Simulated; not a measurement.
**Bands of Mn3PdN**

```
Mn Pd N
1.0
     3.97900    0.00000    0.00000
     0.00000    3.97900    0.00000
     0.00000    0.00000    3.97900
Mn Pd N
3 1 1
Direct
  0.00000 0.50000 0.50000
  0.50000 0.00000 0.50000
  0.50000 0.50000 0.00000
  0.00000 0.00000 0.00000
  0.50000 0.50000 0.50000
```

Atoms are numbered in the order listed.

The cell comes from COD entry 1009045, which wasn't checked; take it as a given geometry.

Runs of this kind can end on a higher state of the open shell or of the magnetic order, so this needn't be the ground state of the method.

Computed with DFT, PBE, all-electron LAPW, scalar-relativistic.

Settings: a Γ-centred 7×7×7 k mesh, Fermi–Dirac smearing of 0.08 eV, basis error target 1 meV/atom, spin-polarised from start moments Mn1 4, Mn2 4, Mn3 4 μB, ending with a cell moment of 9.82 μB.

Points in fractions of the reciprocal vectors of this cell: Γ (0, 0, 0), X (0, 0.5, 0), M (0.5, 0.5, 0), R (0.5, 0.5, 0.5). The path joins them by straight lines in the order Γ–X–M–Γ–R–X–R–M; legs that retrace an earlier one aren't tabulated. Energies are in eV from the Fermi level.

Metal or insulator at this level of theory?

No gap opens: metallic or semimetallic.

Tabulate bands 34 to 41 of the spin-down channel, counted from the lowest band of the run, along the path.


```csv
k (1/Å),point,band 34,band 35,band 36,band 37,band 38,band 39,band 40,band 41
0.00,Γ,-3.12,-3.12,-0.29,-0.29,-0.29,1.06,1.06,1.50
0.20,,-2.96,-2.96,-0.35,-0.27,-0.27,0.95,1.11,1.45
0.39,,-2.63,-2.63,-0.50,-0.28,-0.28,0.30,1.23,1.28
0.59,,-2.29,-2.29,-0.80,-0.67,-0.46,-0.46,1.08,1.32
0.79,X,-2.12,-2.12,-1.52,-0.75,-0.60,-0.60,1.00,1.28
0.99,,-2.28,-2.03,-1.62,-0.57,-0.54,-0.49,0.92,1.21
1.18,,-2.52,-1.81,-1.81,-0.56,-0.48,0.05,0.73,0.90
1.38,,-2.48,-1.95,-1.56,-0.95,-0.36,0.59,0.63,0.69
1.58,M,-2.08,-1.90,-1.45,-1.45,-0.30,0.62,0.62,0.86
1.86,,-2.47,-2.39,-1.21,-0.78,-0.43,0.57,0.62,0.74
2.14,,-2.49,-2.48,-0.71,-0.62,0.14,0.15,0.65,1.05
2.42,,-2.85,-2.83,-0.44,-0.27,-0.18,0.90,1.03,1.35
2.70,Γ,-3.12,-3.12,-0.29,-0.29,-0.29,1.06,1.06,1.50
3.04,,-2.94,-2.65,-0.57,-0.17,-0.17,0.88,0.88,1.33
3.38,,-2.72,-2.50,-1.03,-0.17,-0.17,0.41,0.41,0.93
3.72,,-2.32,-2.32,-0.74,-0.24,-0.24,0.61,0.61,0.97
4.06,R,-2.11,-2.11,0.03,0.03,0.03,0.72,0.72,0.72
4.34,,-2.33,-2.13,-0.55,-0.41,-0.04,0.64,0.67,0.87
4.62,,-2.63,-2.00,-1.41,-0.62,-0.21,0.35,0.72,0.98
4.90,,-2.29,-2.00,-1.71,-0.55,-0.48,-0.30,0.94,1.07
5.18,X,-2.12,-2.12,-1.52,-0.75,-0.60,-0.60,1.00,1.28
6.30,R,-2.11,-2.11,0.03,0.03,0.03,0.72,0.72,0.72
6.49,,-2.23,-2.08,-0.30,-0.30,0.02,0.69,0.69,0.79
6.69,,-2.26,-2.01,-0.87,-0.87,-0.07,0.63,0.63,0.98
6.89,,-2.15,-1.93,-1.30,-1.30,-0.22,0.60,0.60,1.01
7.09,M,-2.08,-1.90,-1.45,-1.45,-0.30,0.62,0.62,0.86
```

Time and hardware: the run behind this (5 atoms in its input) took 65 s of wall time on 2 threads (processor not recorded). The program was a development build.
